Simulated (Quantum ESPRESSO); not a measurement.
ZnPt under changes of volume

One of the cells (14.395 Å³/atom); the others are scaled copies at fixed shape and fractional positions:

```
Pt Zn
1.0
     2.86400    0.00000    0.00000
     0.00000    2.86400    0.00000
     0.00000    0.00000    3.51000
Pt Zn
1 1
Cartesian
  0.0000 0.0000 0.0000
  1.4320 1.4320 1.7550
```

| Property | Result |
| --- | --- |
| Program | Quantum ESPRESSO 7.5 |
| Functional | PBEsol |
| Potentials or basis | GBRV 1.5 PBEsol |
| Cutoff | 762 eV |
| Density cutoff | 6095 eV |
| k mesh | 9 × 9 × 8 |
| Occupations | fermi-dirac, width 0.05 eV |
| Spin | no spin polarisation |

| volume (Å³/atom) | energy over the lowest point (meV/atom) | pressure (GPa) |
| --- | --- | --- |
| 13.532 | 7.91 | 6.6 |
| 13.820 | 0.00 | 1.9 |
| 14.107 | 0.15 | -2.3 |
| 14.395 | ? | ? |
| 14.683 | 20.88 | -9.2 |
| 14.971 | 39.84 | -12.1 |
| 15.259 | 63.60 | -14.6 |

Task: What does the run at 14.395 Å³/atom give?

Result: Energy over the lowest point 7.40 meV/atom; pressure -6.0 GPa.

Worked out: A Birch-Murnaghan fit of order 3 (a polynomial in V^(-2/3)) to the other rows has its minimum at 13.96 Å³/atom with B0 = V·E''(V) = 205 GPa and B' = 5.3 at fixed shape and positions, which overstates the stiffness. It gives 7.40 meV/atom at 14.395 Å³/atom, against the run's 7.40, and -dE/dV = -5.8 GPa, against -6.0.

Energies are extrapolated to zero smearing.

Cost: 7 timed runs behind this (PBEsol single point; inputs of 2 atoms) took 30 to 44 s of wall time each (median 30 s), on 2 MPI ranks of Arm Neoverse N1. Launch command: `OMP_NUM_THREADS=1 mpirun -n 2 pw.x -nk 2 -in pw.in > pw.out`. The hosts were shared with other jobs, which can slow a run.
